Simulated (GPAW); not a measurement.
# NaTiO3 (Pm-3m) in GPAW: band structure with r2SCAN

Aim: the band structure of NaTiO3 with r2SCAN.

Program: GPAW 26.7.0. These are calculated values, not measurements. Logs are shortened: lines on timing, memory, paths and dates and some standing lists are left out, and cuts for length are marked. The log counts tension as positive stress, the text compression.

## 1. The crystal as given

Symmetry: Pm-3m, No. 221, cubic system. The conventional cell has a = 3.902 Å, b = 3.902 Å, c = 3.902 Å, α = 90.00°, β = 90.00°, γ = 90.00°. Ti (site symmetry m-3m) is surrounded by 6 O at 1.95 Å. Around Na (site symmetry m-3m) lie 12 O at 2.76 Å. Around O (site symmetry 4/mmm) lie 2 Ti at 1.95 Å.

The cell comes from a database or a generator and needn't be the stable form of this composition.

## 2. Band structure, r2SCAN

Contents of run.py:

```python
from ase import Atoms
from ase.dft.bandgap import bandgap
from ase.io import write
from ase.units import GPa
from gpaw import GPAW, PW

atoms = Atoms(['Ti', 'Na', 'O', 'O', 'O'],
              cell=[[3.902333, 0.0, 0.0],
                    [0.0, 3.902333, 0.0],
                    [0.0, 0.0, 3.902333]],
              scaled_positions=[[0.5, 0.5, 0.5],
                                [0.0, 0.0, 0.0],
                                [0.0, 0.5, 0.5],
                                [0.5, 0.0, 0.5],
                                [0.5, 0.5, 0.0]],
              pbc=True)

calc = GPAW(mode=PW(800),
            xc='MGGA_X_R2SCAN+MGGA_C_R2SCAN',
            kpts={'size': (7, 7, 7), 'gamma': True},
            occupations={'name': 'fermi-dirac', 'width': 0.05},
            nbands=34,
            convergence={'density': 1e-05, 'energy': 1e-05},
            maxiter=150,
            txt='gpaw.txt')
atoms.calc = calc
energy = atoms.get_potential_energy()
forces = atoms.get_forces()
stress = atoms.get_stress()
calc.write('gs.gpw')
write('result.traj', atoms)
print(f'Energy: {energy:.6f} eV')
print('Forces (eV/A):')
print(forces.round(4))
print('Stress (GPa):', (stress / GPa).round(3))
print('Fermi level:', round(calc.get_fermi_level(), 4), 'eV')
print(f'Gap: {bandgap(calc)[0]:.4f} eV, direct: {bandgap(calc, direct=True)[0]:.4f} eV')

path = atoms.cell.bandpath('GXMGRX,MR', npoints=100, eps=1e-4)
bs_calc = calc.fixed_density(kpts=path, symmetry='off', nbands=49,
                             convergence={'bands': 'CBM+6.0', 'eigenstates': 1e-6}, txt='bands.txt')
bs = bs_calc.band_structure()
bs.write('bs.json')
print(f'Gap on the path: {bandgap(bs_calc)[0]:.4f} eV')
```

Potentials or basis: GPAW PAW data sets (gpaw-data 1.2.1), pw.

Launch:

```console
$ OMP_NUM_THREADS=1 python run.py
```

gpaw.txt:

```text
__  _  _
 | _ |_)|_||  |
 |__||  | ||/\| - 26.7.0

Input parameters:
  mode=PW(ecut=800.0),
  convergence={'density': 1e-05, 'energy': 1e-05},
  kpts=MonkhorstPack(size=(7, 7, 7), gamma=True),
  maxiter=150,
  nbands=34,
  occupations=Occupations(name='fermi-dirac', width=0.05),
  xc=XC(name='MGGA_X_R2SCAN+MGGA_C_R2SCAN')

Diagonalizing LCAO Hamiltonian
Converting LCAO to pw mode
   .---------.
  /|         |
 * |         |
 |O|   Ti    |
 | |         |
 | .--O------.
 |/    O    /
 Na--------*

Atoms  # Å, Bohr magnetons
|   | symbol |        x |        y |        z |    initial magnetic moments |
|---|--------|----------|----------|----------|-----------------------------|
| 0 |     Ti | 1.951167 | 1.951167 | 1.951167 | ( 0.0000,  0.0000,  0.0000) |
| 1 |     Na | 0.000000 | 0.000000 | 0.000000 | ( 0.0000,  0.0000,  0.0000) |
| 2 |      O | 0.000000 | 1.951167 | 1.951167 | ( 0.0000,  0.0000,  0.0000) |
| 3 |      O | 1.951167 | 0.000000 | 1.951167 | ( 0.0000,  0.0000,  0.0000) |
| 4 |      O | 1.951167 | 1.951167 | 0.000000 | ( 0.0000,  0.0000,  0.0000) |

Unit cell  # Å
| periodic |        x |        y |        z |  lengths |    angles |
|----------|----------|----------|----------|----------|-----------|
|      yes | 3.902333 | 0.000000 | 0.000000 | 3.902333 | 90.000000 |
|      yes | 0.000000 | 3.902333 | 0.000000 | 3.902333 | 90.000000 |
|      yes | 0.000000 | 0.000000 | 3.902333 | 3.902333 | 90.000000 |

Number of symmetries: 48
Symmetry operations  # r_c * U_cc + t_c -> r_c
|    | kind |            matrix            |
|----|------|------------------------------|
|  0 |  E   |  1, 0, 0,  0, 1, 0,  0, 0, 1 |
|  1 |  σ   |  1, 0, 0,  0, 1, 0,  0, 0,-1 |
|  2 |  σ   |  1, 0, 0,  0, 0, 1,  0, 1, 0 |
|  3 |  C4  |  1, 0, 0,  0, 0, 1,  0,-1, 0 |
|  4 |  C4  |  1, 0, 0,  0, 0,-1,  0, 1, 0 |
|  5 |  σ   |  1, 0, 0,  0, 0,-1,  0,-1, 0 |
|  6 |  σ   |  1, 0, 0,  0,-1, 0,  0, 0, 1 |
|  7 |  C2  |  1, 0, 0,  0,-1, 0,  0, 0,-1 |
|  8 |  σ   |  0, 1, 0,  1, 0, 0,  0, 0, 1 |
|  9 |  C2  |  0, 1, 0,  1, 0, 0,  0, 0,-1 |
| 10 |  C3  |  0, 1, 0,  0, 0, 1,  1, 0, 0 |
| 11 |  S6  |  0, 1, 0,  0, 0, 1, -1, 0, 0 |
| 12 |  S6  |  0, 1, 0,  0, 0,-1,  1, 0, 0 |
| 13 |  C3  |  0, 1, 0,  0, 0,-1, -1, 0, 0 |
| 14 |  C4  |  0, 1, 0, -1, 0, 0,  0, 0, 1 |
| 15 |  S4  |  0, 1, 0, -1, 0, 0,  0, 0,-1 |
| 16 |  C3  |  0, 0, 1,  1, 0, 0,  0, 1, 0 |
| 17 |  S6  |  0, 0, 1,  1, 0, 0,  0,-1, 0 |
| 18 |  σ   |  0, 0, 1,  0, 1, 0,  1, 0, 0 |
| 19 |  C4  |  0, 0, 1,  0, 1, 0, -1, 0, 0 |
| 20 |  C2  |  0, 0, 1,  0,-1, 0,  1, 0, 0 |
| 21 |  S4  |  0, 0, 1,  0,-1, 0, -1, 0, 0 |
| 22 |  S6  |  0, 0, 1, -1, 0, 0,  0, 1, 0 |
| 23 |  C3  |  0, 0, 1, -1, 0, 0,  0,-1, 0 |
| 24 |  S6  |  0, 0,-1,  1, 0, 0,  0, 1, 0 |
| 25 |  C3  |  0, 0,-1,  1, 0, 0,  0,-1, 0 |
| 26 |  C4  |  0, 0,-1,  0, 1, 0,  1, 0, 0 |
| 27 |  σ   |  0, 0,-1,  0, 1, 0, -1, 0, 0 |
| 28 |  S4  |  0, 0,-1,  0,-1, 0,  1, 0, 0 |
| 29 |  C2  |  0, 0,-1,  0,-1, 0, -1, 0, 0 |
| 30 |  C3  |  0, 0,-1, -1, 0, 0,  0, 1, 0 |
| 31 |  S6  |  0, 0,-1, -1, 0, 0,  0,-1, 0 |
| 32 |  C4  |  0,-1, 0,  1, 0, 0,  0, 0, 1 |
| 33 |  S4  |  0,-1, 0,  1, 0, 0,  0, 0,-1 |
| 34 |  S6  |  0,-1, 0,  0, 0, 1,  1, 0, 0 |
| 35 |  C3  |  0,-1, 0,  0, 0, 1, -1, 0, 0 |
| 36 |  C3  |  0,-1, 0,  0, 0,-1,  1, 0, 0 |
| 37 |  S6  |  0,-1, 0,  0, 0,-1, -1, 0, 0 |
| 38 |  σ   |  0,-1, 0, -1, 0, 0,  0, 0, 1 |
| 39 |  C2  |  0,-1, 0, -1, 0, 0,  0, 0,-1 |
| 40 |  σ   | -1, 0, 0,  0, 1, 0,  0, 0, 1 |
| 41 |  C2  | -1, 0, 0,  0, 1, 0,  0, 0,-1 |
| 42 |  C2  | -1, 0, 0,  0, 0, 1,  0, 1, 0 |
| 43 |  S4  | -1, 0, 0,  0, 0, 1,  0,-1, 0 |
| 44 |  S4  | -1, 0, 0,  0, 0,-1,  0, 1, 0 |
| 45 |  C2  | -1, 0, 0,  0, 0,-1,  0,-1, 0 |
| 46 |  C2  | -1, 0, 0,  0,-1, 0,  0, 0, 1 |
| 47 |  i   | -1, 0, 0,  0,-1, 0,  0, 0,-1 |

BZ-sampling:
  Number of BZ points: 343
  Number of IBZ points: 20

  Monkhorst-Pack size: [7, 7, 7]
  Monkhorst-Pack shift: [0, 0, 0]

K-points  # in reciprocal-cell coordinates
|     |                                coordinates |     weight |
|-----|--------------------------------------------|------------|
|   0 | (  0.00000000,   0.00000000,   0.00000000) | 0.00291545 |
|   1 | (  0.14285714,   0.00000000,   0.00000000) | 0.01749271 |
|   2 | (  0.14285714,   0.14285714,   0.00000000) | 0.03498542 |
|   3 | (  0.14285714,   0.14285714,   0.14285714) | 0.02332362 |
|   4 | (  0.28571429,   0.00000000,   0.00000000) | 0.01749271 |
|   5 | (  0.28571429,   0.14285714,   0.00000000) | 0.06997085 |
|   6 | (  0.28571429,   0.14285714,   0.14285714) | 0.06997085 |
|   7 | (  0.28571429,   0.28571429,   0.00000000) | 0.03498542 |
|   8 | (  0.28571429,   0.28571429,   0.14285714) | 0.06997085 |
|   9 | (  0.28571429,   0.28571429,   0.28571429) | 0.02332362 |
| ... |                                            |            |
|  19 | (  0.42857143,   0.42857143,   0.42857143) | 0.02332362 |

Plane wave coefficients: 3076
Cutoff: 800.0 eV

Spin-components: 1 (collinear spins)
Bands:           34
Projectors:      26
Spin-degeneracy: 2
Datatype:        complex128

Parallelization:
  kpt:    1
  domain: 1
  band:   1

Density:
  Valence electrons: 37.0
  Components: 1
  Grid points: [27 27 27]
  Charge: 0.0  # |e|

Potential:
  Grid points: [27 27 27]

species:
  Ti:
    name:    Titanium
    Z:       22.0
    valence: 12
    core:    10
    charge:  0.0  # [|e|]
    compensation charges:
      type: gauss
      rc: 0.38  # [Å]
      lmax: 2
    cutoffs:
      filter: 2.23  # [Å]
      core: 1.02  # [Å]
    projectors
    | kind |    occ | energy [eV] | rcut [Å] |
    |------|--------|-------------|----------|
    |   3s |  2.000 |     -62.623 |    1.270 |
    |   4s |  2.000 |      -4.466 |    1.270 |
    |   3p |  6.000 |     -38.862 |    1.058 |
    |   4p |  0.000 |      -1.466 |    1.058 |
    |   3d |  2.000 |      -4.258 |    1.058 |
    |    d |        |      22.953 |    1.058 |

    Using partial waves for Ti as LCAO basis

  Na:
    name:    Sodium
    Z:       11.0
    valence: 7
    core:    4
    charge:  0.0  # [|e|]
    compensation charges:
      type: gauss
      rc: 0.37  # [Å]
      lmax: 2
    cutoffs:
      filter: 2.17  # [Å]
      core: 2.59  # [Å]
    projectors
    | kind |    occ | energy [eV] | rcut [Å] |
    |------|--------|-------------|----------|
    |   3s |  1.000 |      -2.744 |    1.201 |
    |   2p |  6.000 |     -28.672 |    1.217 |
    |   3p |  0.000 |      -0.743 |    1.217 |
    |    s |        |      24.468 |    1.201 |
    |    d |        |       0.000 |    1.238 |

    Using partial waves for Na as LCAO basis

  O:
    name:    Oxygen
    Z:       8.0
    valence: 6
    core:    2
    charge:  0.0  # [|e|]
    compensation charges:
      type: gauss
      rc: 0.21  # [Å]
      lmax: 2
    cutoffs:
      filter: 1.17  # [Å]
      core: 0.83  # [Å]
    projectors
    | kind |    occ | energy [eV] | rcut [Å] |
    |------|--------|-------------|----------|
    |   2s |  2.000 |     -23.961 |    0.688 |
    |   2p |  4.000 |      -9.029 |    0.598 |
    |    s |        |       3.251 |    0.688 |
    |    p |        |      18.182 |    0.598 |
    |    d |        |       0.000 |    0.619 |

    Using partial waves for O as LCAO basis

Reference energy: -33765.181683  # eV

eigensolver:
  PPCG
  Converge bands: occupied
  niter=2

density mixing:
  MSR1-Mixer
  Pratt-step length: 0.05
  Maximum mixing coefficient: 0.75
  Old densities: 10
  SVD Regularization: 0.005
  Good broyden scale: 1.0
  Trust region scale: 1.0
  Backstep threshold: 4.0
  History deletion threshold: 6.0
  Fourier metric: weight=20.0, sigma=0.015

occupation numbers:
  Fermi-Dirac:
    width: 0.0500  # eV

poisson solver:
  ecut: 6400.0  # eV

xc functional:
  name: MGGA_X_R2SCAN+MGGA_C_R2SCAN with 2 nearest neighbor stencil

convergence criteria:
- Maximum integral of absolute [dens]ity change: 1e-05 electrons / valence electron
- Maximum [total energy] change in last 3 cyles: 1e-05 eV / valence electron
- Maximum integral of absolute [eigenst]ate change: 4e-08 eV^2 / valence electron
maximum number of iterations: 150

SCF iterations
|iter     | |      energy | eigst |  dens |
|---------|-|-------------|-------|-------|
|iter:   1| |  -62.281704 | -0.09 |       |
|iter:   2| |  -48.485465 | -1.42 | -0.91 |
|iter:   3| |  -48.115542 | -0.58 | -0.95 |
|iter:   4| |  -45.582587 | -1.29 | -0.99 |
|iter:   5| |  -45.490057 | -2.43 | -1.60 |
|iter:   6| |  -45.510978 | -2.71 | -1.90 |
|iter:   7| |  -45.500733 | -3.81 | -2.34 |
|iter:   8| |  -45.500438 | -4.45 | -2.99 |
|iter:   9| |  -45.500388c| -5.93 | -3.43 |
|iter:  10| |  -45.500386c| -6.61 | -3.96 |
|iter:  11| |  -45.500386c| -7.44c| -5.07c|

Converged in 11 steps
Energy contributions relative to reference atoms: (reference = -33765.181683)

Energy contributions:
  Kinetic:          34.558005
  Coulomb:         -39.944744
  Zero:              0.515066
  External:          0.000000
  Xc:              -40.612087
  Entropy:          -0.033252
  Spinorbit:         0.000000
  ----------------------------
  Free energy:     -45.517012
  Extrapolated:    -45.500386

dipole moment: (-14.581042, -14.581042, -14.581042)  # |e|*Ang

Fermi level: 2.219
Eigenvalues  # (at kpt = [0.000, 0.000, 0.000])
| band index |      eig [eV] | occ [0-2] |
|------------|---------------|-----------|
|          0 |       -56.089 |     2.000 |
|        ... |               |           |
|         11 |        -0.447 |     2.000 |
|         12 |        -0.447 |     2.000 |
|         13 |         1.558 |     2.000 |
|         14 |         1.558 |     2.000 |
|         15 |         1.558 |     2.000 |
|         16 |         2.018 |     1.965 |
[... 8 lines left out ...]
|         25 |        14.930 |     0.000 |
|         26 |        14.930 |     0.000 |
|        ... |               |           |
|         33 |        20.334 |     0.000 |

No gap
No difference between direct/indirect transitions

Forces  # eV/Ang
|        x |        y |        z |
|----------|----------|----------|
|  0.00000 |  0.00000 |  0.00000 |  # Ti   0
|  0.00000 |  0.00000 |  0.00000 |  # Na   1
|  0.00000 | -0.00000 |  0.00000 |  # O    2
|  0.00000 |  0.00000 | -0.00000 |  # O    3
| -0.00000 | -0.00000 |  0.00000 |  # O    4

Stress tensor  # eV/Ang^3
|        x |        y |        z |
|----------|----------|----------|
| 0.030053 | 0.000000 | 0.000000 |
| 0.000000 | 0.030053 | 0.000000 |
| 0.000000 | 0.000000 | 0.030053 |

# Writing to gs.gpw (mode='')
```

Wall time 6.2 min (1 thread of Arm Neoverse V2, shared host); peak memory 0.7 GiB.

What came out:

* Free energy: -45.5170 eV
* Pressure: -4.8 GPa
* Band gap along the path: none (metal or under the smearing width)

Levels at the corners of the path, in eV from the Fermi level:
```csv
point,band 17,band 18,band 19,band 20,band 21,band 22
Γ,-0.20,-0.20,-0.20,2.95,2.95,2.95
X,-1.02,-0.34,-0.34,3.00,4.60,4.60
M,-1.46,-1.46,0.39,4.61,4.61,5.24
Γ,-0.20,-0.20,-0.20,2.95,2.95,2.95
R,0.41,0.41,0.41,5.26,5.26,5.26
X,-1.02,-0.34,-0.34,3.00,4.60,4.60
M,-1.46,-1.46,0.39,4.61,4.61,5.24
R,0.41,0.41,0.41,5.26,5.26,5.26
```

Caveat: the PAW data sets were made with another functional, which shifts forces and pressure a little; an odd number of electrons without spin polarisation forces a metal; a magnetic or distorted state may lie lower; semilocal functionals often make such compounds metallic where correlation or magnetic order opens a gap, which also shifts bond lengths.
